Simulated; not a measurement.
The elements of this relaxed trial crystal are hidden behind letters.

```
lattice vectors (Å)
   2.6808    0.0000    0.0000
   0.0000    2.6808    0.0000
   0.0000    0.0000    4.7778
fractional positions
X 0.0000 0.0000 0.0000
Z 0.0000 0.0000 0.5000
```

Computed with DFT PBE, scalar-relativistic, plane waves, PAW. Plane waves to 420 eV, a 20×20×12 mesh through Γ for the 2-atom cell and 0.10 eV Gaussian smearing; no spin polarisation.

* Space group: P4/mmm (No. 123)
* Conventional cell: a = 2.681 Å, c = 4.778 Å
* Volume per atom: 17.17 Å³
* Density: 6.28 g/cm³
* Energy over the elements: +0.32 eV/atom
* Gap on the 20×20×12 mesh of the 2-atom cell: 0 eV (a metal)

Energies are uncorrected and count from the elements' standard states at the same level.

Q: X is a p-block element of period 3 and Z is a d-block element of period 5. Which elements are they?

A: X = Al, Z = Rh, so the formula is AlRh. Density times volume gives a mean mass of 6.28 × 17.17/1.6605 = 64.9 u per atom, and this set has 64.9 u. Around Al lie 2 Rh at 2.39 Å and 4 Al at 2.68 Å; around Rh lie 2 Al at 2.39 Å and 4 Rh at 2.68 Å. Other sets within the hints have nearly the same mass, so mass alone doesn't settle it; this one was computed.

A structure relaxed within its symmetry needn't be a true minimum. Another cell of AlRh relaxed alike, in Pm-3m (a Materials Project cell), lies 1.39 eV/atom lower, so this cell isn't the stable form at this level.

Wall time of the runs with 2 atoms in the input, where recorded: PBE single point (2 runs), 1.4 to 3.7 s each; PBE cell relaxation (3 runs), 11 to 57 s each. They ran on one thread of Intel Xeon Platinum 8259CL (Skylake/Cascade Lake). This isn't a like-for-like benchmark. The hosts were shared, so the times are rough. The program was a development build.
